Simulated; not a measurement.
## ScS: what changed settings do

The reference input for the program (plane-wave DFT with PAW):

```yaml
crystal:
  lattice:
    - [0.0, 2.583, 2.583]
    - [2.583, 0.0, 2.583]
    - [2.583, 2.583, 0.0]
  atoms:
    - { symbol: Sc, position: [0.5, 0.5, 0.5] }
    - { symbol: S, position: [0.0, 0.0, 0.0] }
basis:
  ecutwfc: 420
kpoints:
  mp_grid: { grid: [6, 6, 6] }
hamiltonian:
  xc: pbe
scf:
  occupations: { method: gaussian, width: 0.1 }
output:
  forces: true
  stress: true
  eigenvalues: true
```

Command:

```bash
dft run input.yaml --threads 1 --pin off --max-ram 1331MiB --backend cpu --events-out ev --progress --plain --runs-dir out
```

The run converges in 6 SCF iterations on 16 irreducible k-points: pressure 3.12 GPa, no gap.

The inputs are trials, many of them unsound on purpose. Their numbers show the effect of the settings and aren't properties of the material. Each trial's input is given as a difference from the reference's; energies are extrapolated to zero smearing where there is one, and pressure is positive in compression. Charged cells sit in a uniform background, and their pressures hang on that convention.

Trial 1:

```diff
 basis:
-  ecutwfc: 420
+  ecutwfc: "17 Ry"
 hamiltonian:
+  hubbard: { sites: [{ species: S, l: d }] }
+  dispersion: d3bjatm
 scf:
+  max_iter: 77
```

What happens?

The program refuses the input:

```text
Error: inconsistent input (hamiltonian.hubbard.sites[].l, hamiltonian.hubbard.sites[].shell): the file of S doesn't list 3d, and it can't be added: PBE doesn't bind the shell 3d of the free atom, whose level lies at +0.71 eV. Type an atom or ion with it (hamiltonian.pseudopotentials.projection_atoms), take another file or name another shell
```

Next try, with these keys changed back:

```diff
 hamiltonian:
-  hubbard: { sites: [{ species: S, l: d }] }
```

The run converges in 6 SCF iterations on 16 irreducible k-points: pressure 0.45 GPa (unreliable at so low a cutoff), no gap. It warns that the cutoff lies under the recommended one, 420 eV for these potentials.

Trial 2:

```diff
 basis:
-  ecutwfc: 420
+  ecutwfc: "37 Ry"
+  ecutrho_ratio: 3
```

How does this run end?

The run converges in 7 SCF iterations on 16 irreducible k-points: energy 0.41 meV per atom below the reference, pressure 3.12 GPa, no gap. It warns that the density cutoff lies under the recommended one.

Trial 3 (origin moved):

```diff
 crystal:
   atoms:
-    - { symbol: Sc, position: [0.5, 0.5, 0.5] }
-    - { symbol: S, position: [0.0, 0.0, 0.0] }
+    - { symbol: Sc, position: [1.074, 1.218, 0.979] }
+    - { symbol: S, position: [0.574, 0.718, 0.479] }
 kpoints:
-  mp_grid: { grid: [6, 6, 6] }
+  mp_grid: { grid: [4, 4, 4] }
+  band_path: { path: [VBM, CBM], npoints: 5 }
 scf:
+  mixing: { preconditioner: kerker_dos }
+  max_iter: 80
```

How does this run end?

The run converges in 8 SCF iterations on 8 irreducible k-points: energy 10.9 meV per atom above the reference, pressure 3.30 GPa, no gap.

Trial 4:

```diff
+total_charge: 0.1
 kpoints:
-  mp_grid: { grid: [6, 6, 6] }
+  mp_grid: { grid: [4, 4] }
 hamiltonian:
-  xc: pbe
+  xc: pw92
 scf:
+  max_iter: 95
 output:
+  optics: { e_range: [0, 10], sigma: 0.2 }
```

What does the program give?

The program refuses the input:

```text
Error: YAML parse error: error: line 13 column 14: invalid length 2, expected an array of length 3
```

Next try, with these keys changed back:

```diff
 kpoints:
-  mp_grid: { grid: [4, 4] }
+  mp_grid: { grid: [6, 6, 6] }
```

The run converges in 7 SCF iterations on 16 irreducible k-points: pressure -2.01 GPa (with the neutralising background of the charged cell), no gap. It warns that optics were asked on partly filled bands.

Trial 5:

```diff
 scf:
-  occupations: { method: gaussian, width: 0.1 }
+  occupations: { method: cold }
```

What happens?

The run converges in 6 SCF iterations on 16 irreducible k-points: energy 0.01 meV per atom above the reference, pressure 3.12 GPa, no gap.

Trial 6:

```diff
 basis:
-  ecutwfc: 420
+  ecutwfc: "11 Ha"
 kpoints:
-  mp_grid: { grid: [6, 6, 6] }
+  mp_grid: { grid: [4, 4, 4] }
 hamiltonian:
+  vdw: d3
 scf:
+  max_iter: 67
```

What happens?

The program refuses the input:

```text
Error: YAML parse error: error: line 15 column 3: unknown field `vdw`, expected one of xc, dispersion, noncollinear_xc, pseudopotentials, hubbard, deformation_potential_offset, integrals
```

Next try, without the unknown key:

```diff
 hamiltonian:
-  vdw: d3
```

The run converges in 6 SCF iterations on 8 irreducible k-points: energy 30.1 meV per atom above the reference, pressure 3.32 GPa, no gap. It warns that the cutoff lies under the recommended one, 420 eV for these potentials.

Trial 7:

```diff
+total_charge: -2
 scf:
+  mixing: { beta: 0.04, ndim: 1 }
+  max_iter: 60
+accuracy: low
```

What does the program give?

The run converges in 37 SCF iterations on 16 irreducible k-points: pressure -38.20 GPa (with the neutralising background of the charged cell), no gap.

Trial 8:

```diff
 kpoints:
-  mp_grid: { grid: [6, 6, 6] }
+  mp_grid: { grid: [2, 2, 2] }
 scf:
-  occupations: { method: gaussian, width: 0.1 }
+  occupations: { method: fermi_dirac, width: "1000 K" }
```

What does the program give?

The run converges in 6 SCF iterations on 3 irreducible k-points: energy 38.1 meV per atom above the reference, pressure 5.18 GPa, no gap.

Time and hardware: 12 of the runs behind this (inputs of 2 to 32 atoms) needed 1.3 to 38 s of wall time each (median 3.7 s), on 1 to 8 threads (processor not recorded). Among them: PBE+D3(BJ)+ATM single point, 1.8 s on one thread; PBE single point (7 runs), 1.3 to 8.6 s each on one thread. This isn't a like-for-like benchmark. The program was a development build.
